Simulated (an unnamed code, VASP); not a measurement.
## AlSi53N72 (Al_Si) in two plane-wave programs

Aim: how closely do two programs agree when they are given the same cell, functional and k mesh? Of the first pair: The structure shown is the start of the unnamed-code relaxation below; VASP solves that cell, so the two are compared at the walk's first step.

Calculated with the unnamed code; plane waves, with VASP 6.6.1 beside it; PBEsol.

### 1. The structure

The cell holds 126 atoms: 53 Si, 72 N and 1 Al. Cell: a = 13.206 Å, b = 13.206 Å, c = 8.731 Å, α = 90.0°, β = 90.0°, γ = 120.0°. It derives from Si3N4 (Si3N4 (P6_3/m)). Nearest the centre at fractional (0.353, 0.473, 0.583): Al126 at 0.05 Å, N79 at 1.69 Å, N84 at 1.70 Å, N112 at 1.76 Å, N88 at 1.77 Å, Si2 at 2.93 Å, Si37 at 2.95 Å, Si27 at 2.96 Å.

### 2. The unnamed code: relaxation, PBEsol

The unnamed code runs on its PAW soft_1 files.

The two programs are compared at the cell with which this relaxation starts, whose forces are those of its first step.

The input, input.yaml:

```yaml
crystal:
  lattice:
    - [11.43668588, 6.60297367, 0.0]
    - [-11.43668588, 6.60297367, 0.0]
    - [0.0, 0.0, 8.73076733]
  atoms:
    - { symbol: Si, position: [0.01950046, 0.80655545, 0.25] }
    - { symbol: Si, position: [0.3528338, 0.47322211, 0.25] }
    - { symbol: Si, position: [0.68616713, 0.13988878, 0.25] }
    - { symbol: Si, position: [0.21294502, 0.01950046, 0.08333333] }
    - { symbol: Si, position: [0.54627835, 0.68616713, 0.08333333] }
    - { symbol: Si, position: [0.87961168, 0.3528338, 0.08333333] }
    - { symbol: Si, position: [0.13988878, 0.45372165, 0.08333333] }
    - { symbol: Si, position: [0.47322211, 0.12038832, 0.08333333] }
    - { symbol: Si, position: [0.80655545, 0.78705498, 0.08333333] }
    - { symbol: Si, position: [0.19344455, 0.21294502, 0.25] }
    - { symbol: Si, position: [0.52677789, 0.87961168, 0.25] }
    - { symbol: Si, position: [0.86011122, 0.54627835, 0.25] }
    - { symbol: Si, position: [0.12038832, 0.6471662, 0.25] }
    - { symbol: Si, position: [0.45372165, 0.31383287, 0.25] }
    - { symbol: Si, position: [0.78705498, 0.98049954, 0.25] }
    - { symbol: Si, position: [0.31383287, 0.86011122, 0.08333333] }
    - { symbol: Si, position: [0.6471662, 0.52677789, 0.08333333] }
    - { symbol: Si, position: [0.98049954, 0.19344455, 0.08333333] }
    - { symbol: "N", position: [0.0, 0.66666667, 0.25] }
    - { symbol: "N", position: [0.33333333, 0.33333333, 0.25] }
    - { symbol: "N", position: [0.66666667, 0.0, 0.25] }
    - { symbol: "N", position: [0.0, 0.33333333, 0.08333333] }
    - { symbol: "N", position: [0.33333333, 0.0, 0.08333333] }
    - { symbol: "N", position: [0.66666667, 0.66666667, 0.08333333] }
    - { symbol: "N", position: [0.21345843, 0.45653274, 0.25] }
    - { symbol: "N", position: [0.54679176, 0.12319941, 0.25] }
    - { symbol: "N", position: [0.8801251, 0.78986608, 0.25] }
    - { symbol: "N", position: [0.09025902, 0.8801251, 0.08333333] }
    - { symbol: "N", position: [0.42359235, 0.54679176, 0.08333333] }
    - { symbol: "N", position: [0.75692569, 0.21345843, 0.08333333] }
    - { symbol: "N", position: [0.12319941, 0.57640765, 0.08333333] }
    - { symbol: "N", position: [0.45653274, 0.24307431, 0.08333333] }
    - { symbol: "N", position: [0.78986608, 0.90974098, 0.08333333] }
    - { symbol: "N", position: [0.21013392, 0.09025902, 0.25] }
    - { symbol: "N", position: [0.54346726, 0.75692569, 0.25] }
    - { symbol: "N", position: [0.87680059, 0.42359235, 0.25] }
    - { symbol: "N", position: [0.1198749, 0.21013392, 0.08333333] }
    - { symbol: "N", position: [0.45320824, 0.87680059, 0.08333333] }
    - { symbol: "N", position: [0.78654157, 0.54346726, 0.08333333] }
    - { symbol: "N", position: [0.24307431, 0.78654157, 0.25] }
    - { symbol: "N", position: [0.57640765, 0.45320824, 0.25] }
    - { symbol: "N", position: [0.90974098, 0.1198749, 0.25] }
    - { symbol: Si, position: [0.01950046, 0.80655545, 0.58333333] }
    - { symbol: Al, position: [0.3528338, 0.47322211, 0.58333333] }
    - { symbol: Si, position: [0.68616713, 0.13988878, 0.58333333] }
    - { symbol: Si, position: [0.21294502, 0.01950046, 0.41666667] }
    - { symbol: Si, position: [0.54627835, 0.68616713, 0.41666667] }
    - { symbol: Si, position: [0.87961168, 0.3528338, 0.41666667] }
    - { symbol: Si, position: [0.13988878, 0.45372165, 0.41666667] }
    - { symbol: Si, position: [0.47322211, 0.12038832, 0.41666667] }
    - { symbol: Si, position: [0.80655545, 0.78705498, 0.41666667] }
    - { symbol: Si, position: [0.19344455, 0.21294502, 0.58333333] }
    - { symbol: Si, position: [0.52677789, 0.87961168, 0.58333333] }
    - { symbol: Si, position: [0.86011122, 0.54627835, 0.58333333] }
    - { symbol: Si, position: [0.12038832, 0.6471662, 0.58333333] }
    - { symbol: Si, position: [0.45372165, 0.31383287, 0.58333333] }
    - { symbol: Si, position: [0.78705498, 0.98049954, 0.58333333] }
    - { symbol: Si, position: [0.31383287, 0.86011122, 0.41666667] }
    - { symbol: Si, position: [0.6471662, 0.52677789, 0.41666667] }
    - { symbol: Si, position: [0.98049954, 0.19344455, 0.41666667] }
    - { symbol: "N", position: [0.0, 0.66666667, 0.58333333] }
    - { symbol: "N", position: [0.33333333, 0.33333333, 0.58333333] }
    - { symbol: "N", position: [0.66666667, 0.0, 0.58333333] }
    - { symbol: "N", position: [0.0, 0.33333333, 0.41666667] }
    - { symbol: "N", position: [0.33333333, 0.0, 0.41666667] }
    - { symbol: "N", position: [0.66666667, 0.66666667, 0.41666667] }
    - { symbol: "N", position: [0.21345843, 0.45653274, 0.58333333] }
    - { symbol: "N", position: [0.54679176, 0.12319941, 0.58333333] }
    - { symbol: "N", position: [0.8801251, 0.78986608, 0.58333333] }
    - { symbol: "N", position: [0.09025902, 0.8801251, 0.41666667] }
    - { symbol: "N", position: [0.42359235, 0.54679176, 0.41666667] }
    - { symbol: "N", position: [0.75692569, 0.21345843, 0.41666667] }
    - { symbol: "N", position: [0.12319941, 0.57640765, 0.41666667] }
    - { symbol: "N", position: [0.45653274, 0.24307431, 0.41666667] }
    - { symbol: "N", position: [0.78986608, 0.90974098, 0.41666667] }
    - { symbol: "N", position: [0.21013392, 0.09025902, 0.58333333] }
    - { symbol: "N", position: [0.54346726, 0.75692569, 0.58333333] }
    - { symbol: "N", position: [0.87680059, 0.42359235, 0.58333333] }
    - { symbol: "N", position: [0.1198749, 0.21013392, 0.41666667] }
    - { symbol: "N", position: [0.45320824, 0.87680059, 0.41666667] }
    - { symbol: "N", position: [0.78654157, 0.54346726, 0.41666667] }
    - { symbol: "N", position: [0.24307431, 0.78654157, 0.58333333] }
    - { symbol: "N", position: [0.57640765, 0.45320824, 0.58333333] }
    - { symbol: "N", position: [0.90974098, 0.1198749, 0.58333333] }
    - { symbol: Si, position: [0.01950046, 0.80655545, 0.91666667] }
    - { symbol: Si, position: [0.3528338, 0.47322211, 0.91666667] }
    - { symbol: Si, position: [0.68616713, 0.13988878, 0.91666667] }
    - { symbol: Si, position: [0.21294502, 0.01950046, 0.75] }
    - { symbol: Si, position: [0.54627835, 0.68616713, 0.75] }
    - { symbol: Si, position: [0.87961168, 0.3528338, 0.75] }
    - { symbol: Si, position: [0.13988878, 0.45372165, 0.75] }
    - { symbol: Si, position: [0.47322211, 0.12038832, 0.75] }
    - { symbol: Si, position: [0.80655545, 0.78705498, 0.75] }
    - { symbol: Si, position: [0.19344455, 0.21294502, 0.91666667] }
    - { symbol: Si, position: [0.52677789, 0.87961168, 0.91666667] }
    - { symbol: Si, position: [0.86011122, 0.54627835, 0.91666667] }
    - { symbol: Si, position: [0.12038832, 0.6471662, 0.91666667] }
    - { symbol: Si, position: [0.45372165, 0.31383287, 0.91666667] }
    - { symbol: Si, position: [0.78705498, 0.98049954, 0.91666667] }
    - { symbol: Si, position: [0.31383287, 0.86011122, 0.75] }
    - { symbol: Si, position: [0.6471662, 0.52677789, 0.75] }
    - { symbol: Si, position: [0.98049954, 0.19344455, 0.75] }
    - { symbol: "N", position: [0.0, 0.66666667, 0.91666667] }
    - { symbol: "N", position: [0.33333333, 0.33333333, 0.91666667] }
    - { symbol: "N", position: [0.66666667, 0.0, 0.91666667] }
    - { symbol: "N", position: [0.0, 0.33333333, 0.75] }
    - { symbol: "N", position: [0.33333333, 0.0, 0.75] }
    - { symbol: "N", position: [0.66666667, 0.66666667, 0.75] }
    - { symbol: "N", position: [0.21345843, 0.45653274, 0.91666667] }
    - { symbol: "N", position: [0.54679176, 0.12319941, 0.91666667] }
    - { symbol: "N", position: [0.8801251, 0.78986608, 0.91666667] }
    - { symbol: "N", position: [0.09025902, 0.8801251, 0.75] }
    - { symbol: "N", position: [0.42359235, 0.54679176, 0.75] }
    - { symbol: "N", position: [0.75692569, 0.21345843, 0.75] }
    - { symbol: "N", position: [0.12319941, 0.57640765, 0.75] }
    - { symbol: "N", position: [0.45653274, 0.24307431, 0.75] }
    - { symbol: "N", position: [0.78986608, 0.90974098, 0.75] }
    - { symbol: "N", position: [0.21013392, 0.09025902, 0.91666667] }
    - { symbol: "N", position: [0.54346726, 0.75692569, 0.91666667] }
    - { symbol: "N", position: [0.87680059, 0.42359235, 0.91666667] }
    - { symbol: "N", position: [0.1198749, 0.21013392, 0.75] }
    - { symbol: "N", position: [0.45320824, 0.87680059, 0.75] }
    - { symbol: "N", position: [0.78654157, 0.54346726, 0.75] }
    - { symbol: "N", position: [0.24307431, 0.78654157, 0.91666667] }
    - { symbol: "N", position: [0.57640765, 0.45320824, 0.91666667] }
    - { symbol: "N", position: [0.90974098, 0.1198749, 0.91666667] }
  host:
    repeats: [1, 1, 3]
    atoms:
      - { symbol: Si, position: [0.01950046, 0.80655545, 0.75] }
      - { symbol: Si, position: [0.3528338, 0.47322211, 0.75] }
      # ... 40 more atoms of the perfect host
basis:
  ecutwfc: 420
  xc_grid: 2
hamiltonian:
  xc: pbesol
  pseudopotentials: { kind: paw, paw: { folder: soft_1 }, xc_functional: pbe }
kpoints:
  mp_grid: { grid: [1, 1, 1], shift: [0.25, 0.25, 0.25] }
magnetization:
  spin_polarized: true
  initial_magnetization: 1
  spin_locking: { lock_magnetization: hard }
scf:
  occupations: { method: fixed }
  max_iter: 60
output:
  forces: true
  charged_corrections:
    epsilon: [4.29, 4.29, 4.37]
    static_epsilon: [8.29, 8.29, 8.25]
    defect_position: [0.352834, 0.473222, 0.583333]
relax:
  f_tol: 0.02
  max_steps: 80
  random_displacement: { amplitude: 0.05, seed: 5797 }
checkpoint:
  write: "../q0_M1.relax.run"
  compress: false
  write_wavefunctions: true
  write_every: 100000
```

The run is started by

```console
$ dft run input.yaml --threads 8 --pin off --max-ram 22609MiB --backend cpu --events-out ev --progress --plain --runs-dir out
```

Numbers of over 12 decimals in the logs are rounded to 6 here.

The program printed:

```text
Engine: dft, aarch64-unknown-linux-gnu
Pseudopotentials: kind: paw
Pseudopotential: Si, paw, valence charge 4, recommended cutoff 420 eV (normal), soft_1/Si.paw
Pseudopotential: N, paw, valence charge 5, recommended cutoff 420 eV (normal), soft_1/N.paw
Pseudopotential: Al, paw, valence charge 3, recommended cutoff 420 eV (normal), soft_1/Al.paw
Functional definition: PBEsol
  exchange = pbesol_x
  correlation = pbesol_c
Crystal: 126 atoms, lattice volume = 1318.628 Å³
Basis set: ecut = 420 eV, 25805 PW (Γ), exchange–correlation on 180×180×120 points (8 copies of the dense FFT grid, shifted against one another)
Bands: 414, of which v1, the nominal top of the filled ones, is band 288 counted from 1 (287 counted from 0)
Symmetry: 1 space group operations
k-points: 1
Non-local potential: Si, projectors of the file, l = 0: 2, l = 1: 2, l = 2: 1
Non-local potential: N, projectors of the file, l = 0: 2, l = 1: 2, l = 2: 1
Non-local potential: Al, projectors of the file, l = 0: 2, l = 1: 2, l = 2: 1
PAW form: soft (Blöchl's): semilocal exchange-correlation on the pseudo side does not see the compensation charge
PAW frozen core: Si, regenerated for the run's functional, and the local potential with it (the file was generated under x = pbe(κ = 0.804, μ = 0.219515), c = pbe(β = 0.066725))
PAW frozen core: N, regenerated for the run's functional, and the local potential with it (the file was generated under x = pbe(κ = 0.804, μ = 0.219515), c = pbe(β = 0.066725))
PAW frozen core: Al, regenerated for the run's functional, and the local potential with it (the file was generated under x = pbe(κ = 0.804, μ = 0.219515), c = pbe(β = 0.066725))
PAW one-centre angular grid: Si, 110 points (default); XC on 64 Gauss nodes
PAW one-centre angular grid: N, 110 points (default); XC on 64 Gauss nodes
PAW one-centre angular grid: Al, 110 points (default); XC on 64 Gauss nodes
Initial density: superposition of atomic densities (chi_scale 0.1, normalization cell, long waves kept (reshape's long-wave potential 0.04 eV rms))
Starting moments: Σ|m| = 1 μB on 126 of 126 sites
Initial wavefunctions: pseudopotential atomic-orbital guess
Functional: x = pbesol(κ = 0.804, μ = 0.123457), c = pbesol(β = 0.046)
SCF iter   1: F=—  HF=-60957.008519 eV  |F-HF|=—  |Δ(HF+E_count)|=         —  Δρ=7.43e-2 (↑7.43e-2 ↓7.37e-2)  dr2=3.07e2  dr2_m=5.13e-2  M=1.000 μB ∫|m|=1.010 μB  β_m=0.30  ethr=3.10e-3  ⟨swp⟩=7.0  Hψ=3292  notcnv=0  defer=242
preconditioner: auto → Resta (q_TF=auto, 2.376 Å⁻¹)  ε∞=3.6  [insulator: Δε(μ)=0.037 eV  Ē_g=15.350 eV  n_scr=282 (ndim 8)  ℏωp=24.5 eV  f_vac=0.010  ε∞_Penn≈3.6]
spin=Collinear: Resta preconditioning applied to the charge; magnetization (m = ρ↑ − ρ↓) channel mixes plain (no charge-response kernel on spin).
SCF iter   2: F=—  HF=-60882.895444 eV  |F-HF|=—  |Δ(HF+E_count)|=    7.41e1  Δρ=3.79e-2 (↑3.79e-2 ↓3.78e-2)  dr2=7.75e1  dr2_m=4.86e-2  M=1.000 μB ∫|m|=1.038 μB  β_m=0.44  ethr=3.10e-3  ⟨swp⟩=3.0  Hψ=1431  notcnv=0  defer=245
SCF iter   3: F=—  HF=-60861.089363 eV  |F-HF|=—  |Δ(HF+E_count)|=    2.18e1  Δρ=1.53e-2 (↑1.42e-2 ↓1.53e-2)  dr2=6.30e0  dr2_m=7.07e-2  M=1.000 μB ∫|m|=1.081 μB  β_m=0.62  ethr=3.10e-3  ⟨swp⟩=3.5  Hψ=1180  notcnv=0  defer=246
SCF iter   4: F=—  HF=-60860.713979 eV  |F-HF|=—  |Δ(HF+E_count)|=   3.75e-1  Δρ=1.12e-2 (↑5.86e-3 ↓1.12e-2)  dr2=4.39e0  dr2_m=1.74e-1  M=1.000 μB ∫|m|=1.118 μB  β_m=0.55  ethr=1.10e-3  ⟨swp⟩=2.5  Hψ=1287  notcnv=0  defer=248
SCF iter   5: F=—  HF=-60860.106010 eV  |F-HF|=—  |Δ(HF+E_count)|=   6.08e-1  Δρ=4.67e-3 (↑1.73e-3 ↓4.67e-3)  dr2=6.21e-1  dr2_m=4.49e-2  M=1.000 μB ∫|m|=1.095 μB  β_m=0.49  ethr=7.64e-4  ⟨swp⟩=2.5  Hψ=1036  notcnv=0  defer=248
SCF iter   6: F=—  HF=-60860.054739 eV  |F-HF|=—  |Δ(HF+E_count)|=   5.13e-2  Δρ=3.95e-3 (↑9.29e-4 ↓3.95e-3)  dr2=3.89e-1  dr2_m=4.36e-2  M=1.000 μB ∫|m|=1.100 μB  β_m=0.53  ethr=1.08e-4  ⟨swp⟩=2.5  Hψ=1154  notcnv=0  defer=249
SCF iter   7: F=—  HF=-60860.075164 eV  |F-HF|=—  |Δ(HF+E_count)|=   2.04e-2  Δρ=3.99e-3 (↑8.83e-4 ↓3.99e-3)  dr2=4.26e-1  dr2_m=3.90e-2  M=1.000 μB ∫|m|=1.103 μB  β_m=0.42  ethr=6.77e-5  ⟨swp⟩=2.0  Hψ=1022  notcnv=0  defer=249
SCF iter   8: F=—  HF=-60860.061999 eV  |F-HF|=—  |Δ(HF+E_count)|=   1.32e-2  Δρ=2.70e-3 (↑5.30e-4 ↓2.70e-3)  dr2=1.75e-1  dr2_m=1.98e-2  M=1.000 μB ∫|m|=1.094 μB  β_m=0.47  ethr=6.77e-5  ⟨swp⟩=2.0  Hψ=587  notcnv=0  defer=249
SCF iter   9: F=—  HF=-60860.070435 eV  |F-HF|=—  |Δ(HF+E_count)|=   8.44e-3  Δρ=4.54e-3 (↑3.25e-4 ↓4.54e-3)  dr2=4.82e-1  dr2_m=5.90e-2  M=1.000 μB ∫|m|=1.104 μB  β_m=0.39  ethr=3.04e-5  ⟨swp⟩=2.5  Hψ=1026  notcnv=0  defer=249  recentre
SCF iter  10: F=—  HF=-60860.065383 eV  |F-HF|=—  |Δ(HF+E_count)|=   5.05e-3  Δρ=2.26e-3 (↑2.49e-4 ↓2.26e-3)  dr2=1.13e-1  dr2_m=1.52e-2  M=1.000 μB ∫|m|=1.096 μB  β_m=0.40  ethr=3.04e-5  ⟨swp⟩=2.0  Hψ=805  notcnv=0  defer=249
[...]
- { symbol: N, position: [0.333709, 0.334240, 0.249612] }
    - { symbol: N, position: [0.667527, 0.00135826, 0.249808] }
    - { symbol: N, position: [-0.000270257, 0.333628, 0.083150] }
    - { symbol: N, position: [0.333249, 0.000126329, 0.083068] }
    - { symbol: N, position: [0.666713, 0.666990, 0.083135] }
    - { symbol: N, position: [0.212347, 0.455805, 0.249911] }
    - { symbol: N, position: [0.546524, 0.122557, 0.249476] }
    - { symbol: N, position: [0.880687, 0.790766, 0.249606] }
    - { symbol: N, position: [0.090660, 0.880496, 0.083163] }
    - { symbol: N, position: [0.423163, 0.548201, 0.082901] }
    - { symbol: N, position: [0.756849, 0.214350, 0.083228] }
    - { symbol: N, position: [0.122613, 0.576394, 0.083103] }
    - { symbol: N, position: [0.456515, 0.243278, 0.083319] }
    - { symbol: N, position: [0.790675, 0.910510, 0.083278] }
    - { symbol: N, position: [0.210578, 0.090552, 0.250132] }
    - { symbol: N, position: [0.547564, 0.760795, 0.248356] }
    - { symbol: N, position: [0.876153, 0.423909, 0.249755] }
    - { symbol: N, position: [0.120084, 0.210302, 0.083185] }
    - { symbol: N, position: [0.453681, 0.877825, 0.082987] }
    - { symbol: N, position: [0.786670, 0.544358, 0.083237] }
    - { symbol: N, position: [0.243224, 0.786511, 0.249534] }
    - { symbol: N, position: [0.577172, 0.453375, 0.249786] }
    - { symbol: N, position: [0.909875, 0.120202, 0.249662] }
    - { symbol: Si, position: [0.020017, 0.806641, 0.583186] }
    - { symbol: Al, position: [0.354964, 0.475212, 0.582951] }
    - { symbol: Si, position: [0.685858, 0.139876, 0.583241] }
    - { symbol: Si, position: [0.212520, 0.018390, 0.416277] }
    - { symbol: Si, position: [0.547385, 0.687262, 0.414275] }
    - { symbol: Si, position: [0.878766, 0.352948, 0.416287] }
    - { symbol: Si, position: [0.138798, 0.453801, 0.417334] }
    - { symbol: Si, position: [0.473213, 0.119611, 0.416240] }
    - { symbol: Si, position: [0.807844, 0.788356, 0.416699] }
    - { symbol: Si, position: [0.192707, 0.210337, 0.583180] }
    - { symbol: Si, position: [0.527204, 0.879177, 0.582991] }
    - { symbol: Si, position: [0.859899, 0.546564, 0.583237] }
    - { symbol: Si, position: [0.120087, 0.646753, 0.583131] }
    - { symbol: Si, position: [0.454366, 0.312591, 0.583354] }
    - { symbol: Si, position: [0.787389, 0.981065, 0.583262] }
    - { symbol: Si, position: [0.314087, 0.859530, 0.416368] }
    - { symbol: Si, position: [0.646883, 0.527679, 0.416696] }
    - { symbol: Si, position: [0.980346, 0.193773, 0.416331] }
    - { symbol: N, position: [-0.000166343, 0.666693, 0.583208] }
[...]
- { symbol: Si, position: [0.019501, 0.806634, 0.916995] }
    - { symbol: Si, position: [0.353584, 0.476150, 0.916353] }
    - { symbol: Si, position: [0.686378, 0.140627, 0.916727] }
    - { symbol: Si, position: [0.212443, 0.018367, 0.750062] }
    - { symbol: Si, position: [0.547317, 0.687228, 0.751537] }
    - { symbol: Si, position: [0.878752, 0.352930, 0.750106] }
    - { symbol: Si, position: [0.138771, 0.453778, 0.748800] }
[...]
- { symbol: Si, position: [0.527776, 0.880831, 0.916632] }
    - { symbol: Si, position: [0.859709, 0.546593, 0.916527] }
    - { symbol: Si, position: [0.120109, 0.647345, 0.916769] }
    - { symbol: Si, position: [0.454661, 0.314393, 0.916386] }
    - { symbol: Si, position: [0.787270, 0.980874, 0.916715] }
    - { symbol: Si, position: [0.314085, 0.859512, 0.749767] }
    - { symbol: Si, position: [0.646852, 0.527678, 0.749769] }
    - { symbol: Si, position: [0.980343, 0.193739, 0.750137] }
[...]
- { symbol: N, position: [0.547629, 0.760817, 0.917451] }
    - { symbol: N, position: [0.876098, 0.423877, 0.916619] }
    - { symbol: N, position: [0.119245, 0.209212, 0.749818] }
    - { symbol: N, position: [0.453705, 0.877000, 0.749753] }
    - { symbol: N, position: [0.786360, 0.543877, 0.749770] }
    - { symbol: N, position: [0.243209, 0.786496, 0.916618] }
    - { symbol: N, position: [0.577149, 0.453375, 0.916747] }
    - { symbol: N, position: [0.909823, 0.120192, 0.916845] }
```

Run time: 5.1 min. Hardware: 8 threads of Arm Neoverse V2, shared host; peak memory 5.6 GiB.

In the SCF lines HF is the Harris–Foulkes energy and dr2 the Hartree energy of the density residual, in eV; the loop may stop once dr2 is under the threshold and the program's other checks hold. Hψ counts applications of the Hamiltonian.

(Part 1 of 2 ends here.)

[Lines on the potential files, build, host, timing and source positions are cut from VASP's logs without a mark.]

[Logs are printed without paths, hosts, clocks, repeated set-up lines and the standing remarks that a program may print on its own settings, such as how far it seeks lower states.]

[Hosts, paths, dates, database ids (printed as entryN), source tags and the programs' standing remarks are cut or masked in the printed files.]

[VASP runs that did not converge can be left out without a line of their own.]
